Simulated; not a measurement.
**Random displacements in GaSb**

These are results of DFT r2SCAN, scalar-relativistic, plane waves, PAW, not measurements. Cutoff 500 eV, Γ-centred 4×4×4 k-points, Gaussian smearing of 0.05 eV. The mesh is coarse. Spin–orbit coupling is left out, which matters for the heavy elements here. No spin polarisation. Energies are free energies at this smearing, counted from the undisturbed cell; pressure is positive in compression.

Zero of the scan (as given, not relaxed at this level):

```yaml
crystal:
  lattice:
    - [6.11800, 0.00000, 0.00000]
    - [0.00000, -6.11800, 0.00000]
    - [0.00000, 0.00000, -6.11800]
  atoms:
    - { symbol: Ga, position: [0.00000, 0.50000, 0.50000] }
    - { symbol: Ga, position: [0.50000, 0.00000, 0.50000] }
    - { symbol: Ga, position: [0.50000, 0.50000, 0.00000] }
    - { symbol: Ga, position: [0.00000, 0.00000, 0.00000] }
    - { symbol: Sb, position: [0.75000, 0.75000, 0.75000] }
    - { symbol: Sb, position: [0.25000, 0.25000, 0.75000] }
    - { symbol: Sb, position: [0.25000, 0.75000, 0.25000] }
    - { symbol: Sb, position: [0.75000, 0.25000, 0.25000] }
```

The atoms are displaced (Å, in the unstrained cell):

```csv
atom,ux,uy,uz
Ga1,0.076,-0.044,-0.004
Ga2,-0.016,0.131,-0.181
Ga3,0.057,-0.153,0.145
Ga4,0.102,-0.027,-0.003
Sb5,-0.047,-0.084,-0.037
Sb6,-0.046,0.119,0.080
Sb7,0.080,0.084,-0.029
Sb8,-0.205,-0.027,0.029
```

The cell is not strained.

Q: What are the energy change, the stress and the forces?

A: ΔE = 120.0 meV/atom; stress (xx, yy, zz, yz, xz, xy; compression positive) (1.56, 1.37, 1.53, -2.26, 0.89, 0.23) GPa; gap on the mesh 0.13 eV.
| atom | Fx (eV/Å) | Fy | Fz |
| --- | --- | --- | --- |
| Ga1 | -1.36 | 0.71 | 0.25 |
| Ga2 | -0.47 | -1.01 | 2.05 |
| Ga3 | -1.15 | 1.84 | -0.78 |
| Ga4 | -1.01 | 0.06 | -1.19 |
| Sb5 | 2.62 | 0.41 | 0.07 |
| Sb6 | 0.34 | -1.46 | -0.47 |
| Sb7 | -0.23 | -0.73 | 0.41 |
| Sb8 | 1.27 | 0.19 | -0.34 |

Cost: 1 run of about 1.9 core-minutes, on Arm Neoverse V1 (shared hosts).